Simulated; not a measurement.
Level of theory: DFT PBE, scalar-relativistic, plane waves, PAW. All cells share a 420 eV cutoff and Γ-centred k meshes spaced at most about 0.3 Å⁻¹ (about 0.25 or finer for metals, 2π included). No spin polarisation.

Temperature and zero-point effects are left out.

Two forms of TiMo were relaxed alike.

A.

```
CELL_PARAMETERS angstrom
5.36807 0.00000 0.00000
0.00000 4.76540 0.00000
0.00000 0.00000 5.07342
ATOMIC_POSITIONS crystal
Ti 0.11010 0.25000 0.12740
Ti 0.38990 0.75000 0.62740
Ti 0.61010 0.25000 0.37260
Ti 0.88990 0.75000 0.87260
Mo 0.12144 0.25000 0.62306
Mo 0.37856 0.75000 0.12306
Mo 0.62144 0.25000 0.87694
Mo 0.87856 0.75000 0.37694
```

B.

```
CELL_PARAMETERS angstrom
3.08672 0.00000 0.00000
-1.54336 2.67318 0.00000
0.00000 0.00000 4.00976
ATOMIC_POSITIONS crystal
Ti 0.00000 0.00000 0.00000
Mo 0.66667 0.33333 0.50000
```

Problem. Which form is favoured at zero pressure, and by what margin per atom?

Solution. A is lower, by 159 meV/atom. A has space group Pnma (No. 62), 16.2 Å³/atom and no gap on its mesh; B has space group P-6m2 (No. 187), 16.5 Å³/atom and no gap. Counting all near atoms (those within 1.25 times the shortest distance at each site; a plus sign parts nearer from farther groups), A has Ti 12, Mo 12 and B has Ti 6+6, Mo 6+6. Even the lower one lies +0.07 eV/atom against the reference forms of the elements (uncorrected), so neither is stable at this level. In A, Ti is surrounded by 2 Mo at 2.52–2.56 Å, 6 Mo at 2.78–3.02 Å and 4 Ti at 2.96 Å; Mo has 2 Ti at 2.52–2.56 Å, 6 Ti at 2.78–3.02 Å and 4 Mo at 2.98–2.99 Å. In B, Ti is surrounded by 6 Mo at 2.68 Å and 6 Ti at 3.09 Å; Mo has 6 Ti at 2.68 Å and 6 Mo at 3.09 Å. Both come from invented guesses. The lowest form computed isn't among them: it has Ti and Mo ordered on bcc sites, space group Cmmm (No. 65), 16.0 Å³/atom, is reached from a Materials Project cell and lies 152 meV/atom below the best shown.

Cells relaxed within their symmetry can be saddle points. Some candidate types were left out of the draw beforehand, so a known form may be missing.
